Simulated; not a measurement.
Write the native input for the program that does the following.

| Property | Result |
| --- | --- |
| Task | single point |
| Functional | PBE |
| Potentials or basis | all-electron LAPW, scalar-relativistic |
| Cutoff | 174 eV (chosen from the basis error) |
| Basis error allowed | 0.001 eV/atom |
| k mesh | 8 × 8 × 8 |
| Occupations | gaussian, width 0.02 eV |
| Spin | no spin polarisation |

The system is ScAl.

```
CELL_PARAMETERS angstrom
3.37035 0.00000 0.00000
0.00000 3.37035 0.00000
0.00000 0.00000 3.37035
ATOMIC_POSITIONS crystal
Sc 0.50000 0.50000 0.50000
Al 0.00000 0.00000 0.00000
```

The cell comes from a database or a generator and needn't be the stable form of this composition.

One way to write it, as run:

input.yaml

```yaml
crystal:
  lattice:
    - [3.37034897, 0.0, 0.0]
    - [0.0, 3.37034897, 0.0]
    - [0.0, 0.0, 3.37034897]
  atoms:
    - { symbol: Sc, position: [0.5, 0.5, 0.5] }
    - { symbol: Al, position: [0.0, 0.0, 0.0] }
kpoints:
  mp_grid: { grid: [8, 8, 8] }
scf:
  occupations: { method: gaussian, width: 0.02 }
hamiltonian:
  xc: pbe
  pseudopotentials: { kind: all_electron, lapw: { basis_error: 0.001 } }
output:
  forces: true
  stress: true
  eigenvalues: true
```

Potentials or basis: all-electron LAPW, scalar-relativistic.

Launch:

```bash
$ dft run input.yaml --threads 1 --pin off --max-ram 3072MiB --backend cpu --events-out ev --progress --plain --runs-dir out
```

Results of the run:

The pressure is 0.5 GPa and the band gap on the k mesh is none (metal or under the smearing width).

Run time: 8.6 s on 1 thread of Intel(R) Xeon(R) Processor @ 2.70GHz, on a shared host, peak memory 0.27 GiB.
